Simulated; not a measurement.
## Levels of theory for LaGaO3 (Pnma)

All numbers come from a plane-wave code. No magnetic order and no zero-point or thermal motion.

A 20-atom cell of LaGaO3 (Pnma) from a materials database, relaxed with r2SCAN. It is orthorhombic, Pnma (No. 62); conventional cell a = 5.501 Å, b = 7.782 Å, c = 5.522 Å, 11.82 Å³ an atom. La is surrounded by 12 O at 2.41–3.16 Å; Ga is surrounded by 6 O at 1.98 Å; O is surrounded by 2 Ga at 1.98 Å and 4 La at 2.47–3.16 Å; O is surrounded by 2 Ga at 1.98 Å and 4 La at 2.41–3.12 Å.

```
La Ga O
1.0
     5.50098    0.00000    0.00000
     0.00000    7.78220    0.00000
     0.00000    0.00000    5.52234
La Ga O
4 4 12
Direct
  0.47968 0.75000 0.49466
  0.02032 0.25000 0.99466
  0.97968 0.75000 0.00534
  0.52032 0.25000 0.50534
  0.50000 0.50000 0.00000
  0.00000 0.50000 0.50000
  0.00000 0.00000 0.50000
  0.50000 0.00000 0.00000
  0.27381 0.46290 0.72674
  0.22619 0.53710 0.22674
  0.77381 0.03710 0.77326
  0.72619 0.96290 0.27326
  0.72619 0.53710 0.27326
  0.77381 0.46290 0.77326
  0.22619 0.96290 0.22674
  0.27381 0.03710 0.72674
  0.49138 0.25000 0.06932
  0.00862 0.75000 0.56932
  0.99138 0.25000 0.43068
  0.50862 0.75000 0.93068
```

Relaxed lattice by functional, symmetry kept:

| functional | k mesh | a (Å) | b (Å) | c (Å) | volume (Å³/atom) |
| --- | --- | --- | --- | --- | --- |
| PBE | 4×4×4 | 5.587 | 7.878 | 5.559 | 12.24 |
| r2SCAN | 4×4×4 | 5.501 | 7.782 | 5.522 | 11.82 |

On this one geometry the levels give:
```json
{"level": "PBE", "k mesh": "6×4×6", "gap (eV)": "3.67", "kind": "indirect", "edges": "U → Γ", "least direct gap (eV)": "3.79"}
{"level": "PBE+SOC", "k mesh": "6×4×6", "gap (eV)": "3.67", "kind": "indirect", "edges": "U → Γ", "least direct gap (eV)": "3.79"}
{"level": "r2SCAN", "k mesh": "6×4×6", "gap (eV)": "4.39", "kind": "indirect", "edges": "U → Γ", "least direct gap (eV)": "4.51"}
{"level": "HSE06", "k mesh": "4×2×4", "gap (eV)": "5.42", "kind": "indirect", "edges": "U → Γ", "least direct gap (eV)": "5.51"}
{"level": "PBE0", "k mesh": "4×2×4", "gap (eV)": "6.16", "kind": "indirect", "edges": "U → Γ", "least direct gap (eV)": "6.24"}
```
PBE: smearing of 0.02 eV; the others have fixed occupations.
Wave cutoffs: 420 eV, 500 eV (r2SCAN).

With HSE06 the valence top lies at U and the conduction bottom at Γ, 5.42 eV higher; the smallest vertical gap, at Γ, is 5.51 eV. Spin-orbit coupling changes the PBE gap by 0.00 eV, to 3.67 eV.

r2SCAN covers 41 % of the step from PBE to HSE06. Spin-orbit coupling moves the least or the direct gap by up to 0.01 eV, so it can be left out where a tenth of an eV counts. All these functionals give a gap of the same kind, indirect.

r2SCAN (ground state on 4×4×4): ε∞: 4.59, 4.58 and 4.73 along x, y and z. Born charges, averaged over directions: La +4.29, Ga +3.34, O -2.55 e. The program notes that the ground state's band table doesn't vouch for all the bands that the response reads.

Only the levels marked +SOC include spin-orbit coupling.

The meshes of the hybrids are coarse, so their gaps aren't converged to the digits shown.

Timing: 8 timed runs behind this (inputs of 20 atoms) needed 17 s to 3.4 min of wall time each (median 34 s), on one NVIDIA H100 GPU, with 2 threads of AMD EPYC 7R13 (Zen 3). Among them: PBE relaxation, 17 s; PBE band structure, 18 s; r2SCAN single point, 21 s; r2SCAN relaxation, 39 s; HSE06 single point, 3.1 min; PBE0 single point, 3.4 min. The times give a sense of scale, and aren't a controlled comparison. The hosts were shared, and the program was a development build.
